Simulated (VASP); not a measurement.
Wanted: the native input for a VASP 6.6.1 run.

```
Task                   : single point
Functional             : PBE
Potentials or basis    : VASP PAW PBE potentials, release 64 (Ni, Ti)
Cutoff                 : 500 eV
k mesh                 : 9 × 9 × 9
Occupations            : gaussian, width 0.02 eV
Spin                   : collinear spin, ferromagnetic start
Starting moments       : [1.0, 1.0] μB
Further INCAR settings : ALGO = Normal; EDIFF = 1e-06
```

The structure of TiNi lies in POSCAR:

```
TiNi
1.0
    2.9880661300      0.0000000000      0.0000000000
    0.0000000000      2.9880661300      0.0000000000
    0.0000000000      0.0000000000      2.9880661300
Ni Ti
1 1
Direct
    0.0000000000      0.0000000000      0.0000000000
    0.5000000000      0.5000000000      0.5000000000
```

The cell comes from a database or a generator and needn't be the stable form of this composition.

The input as run:

INCAR

```
  ALGO = Normal
  EDIFF = 1E-6
  ENCUT = 500
  GGA = PE
  ISIF = 2
  ISMEAR = 0
  ISPIN = 2
  LASPH = True
  LCHARG = False
  LMAXMIX = 4
  LORBIT = 11
  LREAL = False
  LWAVE = False
  MAGMOM = 1 1
  NELM = 120
  PREC = Accurate
  SIGMA = 0.02
```

KPOINTS

```
k-points
0
Gamma
  9 9 9
```

Potentials or basis: VASP PAW PBE potentials, release 64 (Ni, Ti).

Command:

```console
$ cat potpaw_PBE.64/Ni/POTCAR potpaw_PBE.64/Ti/POTCAR > POTCAR
$ mpirun -np 1 vasp_std > vasp.out
```

It gave:

| Quantity | Value |
| --- | --- |
| Pressure | 2.9 GPa |
| Band gap on the k mesh | none (metal or under the smearing width) |
| Net moment | 0.35 μB per cell |
| Site moments | Ni +0.14; Ti +0.20 μB |
| Valence electrons inside the program's atomic spheres | Ni 9.37; Ti 3.66 |

Run time: 12 s on 1 thread of Intel(R) Xeon(R) 6975P-C (Granite Rapids), with other jobs on the host, peak memory 0.15 GiB.
